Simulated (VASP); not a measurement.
# What a higher plane-wave cutoff (eV) costs: infrared activities and static dielectric tensor

VASP 6.6.1. In each row only this setting changes. Both runs of a row used the same kind of processor and as many cores (2 or 4) on a shared host; rows can differ in both.

| Material | Functional | Atoms | Plane-wave cutoff (eV), loosest | Time (s) | Plane-wave cutoff (eV), tightest | Time (s) | Ratio |
|---|---|---|---|---|---|---|---|
| BN (F-43m) | PBE | 2 | 320 | 13 | 720 | 27 | 2.2 |
| MgO (Fm-3m) | PBE | 2 | 320 | 37 | 720 | 83 | 2.2 |
| BAs (F-43m) | PBE | 2 | 260 | 47 | 580 | 132 | 2.8 |
| KZnF₃ (Pm-3m) | PBEsol | 5 | 320 | 53 | 720 | 144 | 2.7 |
| SiC (F-43m) | PBE | 2 | 320 | 58 | 720 | 196 | 3.4 |
| Li₂O (Fm-3m) | PBEsol | 3 | 400 | 75 | 900 | ? | ? |
| GaN (F-43m) | LDA | 2 | 320 | 67 | 720 | 233 | 3.5 |
| ZrO₂ (P4_2/nmc) | LDA | 6 | 320 | 116 | 720 | 385 | 3.3 |
| GaP (F-43m) | PBEsol | 2 | 230 | 271 | 510 | 749 | 2.8 |

About how long would the open run take?

It took 204 s, 2.7 times the time of the loosest run.

The tightest run takes 2.2 to 3.5 times as long as the loosest, 2.8 times in the median. These times include fixed costs, such as the start and steps that the setting doesn't touch.

Hardware for the timed run behind this: 2 MPI ranks of Intel Xeon Platinum 8559C (Emerald Rapids). The machine was shared with other jobs.
